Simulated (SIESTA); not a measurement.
BiClO:

```xyz
6
Lattice="3.8855 0.0000 0.0000 0.0000 3.8855 0.0000 0.0000 0.0000 7.3489" Properties=species:S:1:pos:R:3 pbc="T T T"
Bi    0.0000    1.9428    4.9308
Bi    1.9428    0.0000    2.4181
Cl    1.9428    0.0000    6.2671
Cl    0.0000    1.9428    1.0818
O     1.9428    1.9428    3.6745
O     0.0000    0.0000    3.6745
```

Base run:

* Program: SIESTA 5.4.2
* Functional: LDA
* Potentials or basis: PseudoDojo 0.4 standard (LDA files)
* Basis: DZP (energy shift 0.003 Ry; two zetas on semicore shells)
* Grid cutoff: 800 Ry
* Energy shift: 0.003 Ry
* k mesh: 7 × 7 × 4
* Occupations: fermi-dirac, width 0.05 eV
* Spin: no spin polarisation

Its results: band gap on the k mesh 2.41 eV, indirect (least direct gap 2.75 eV); pressure -0.5 GPa; largest force 0.481 eV/Å.

Problem. The run is repeated on the same cell with these changes: functional from LDA to PBEsol; potentials or basis from PseudoDojo 0.4 standard (LDA files) to PseudoDojo 0.4 standard (PBEsol files). What comes out?

Solution. Band gap on the k mesh 2.43 eV, indirect (least direct gap 2.80 eV); pressure 2.5 GPa; largest force 0.711 eV/Å.

Caveats: spin-orbit coupling is left out, which as a rule narrows the gap of such compounds by several tenths of an eV; the basis of atomic orbitals isn't converged, which shifts pressures, moduli and gaps.

Wall times with 6 atoms in the input: LDA band structure, 1.8 min; PBEsol band structure, 1.9 min. They ran on one thread of Arm Neoverse V1. Launch command of the longer: `siesta BiClO.fdf > BiClO.out 2>&1`. This isn't a like-for-like benchmark. The hosts were shared with other jobs.
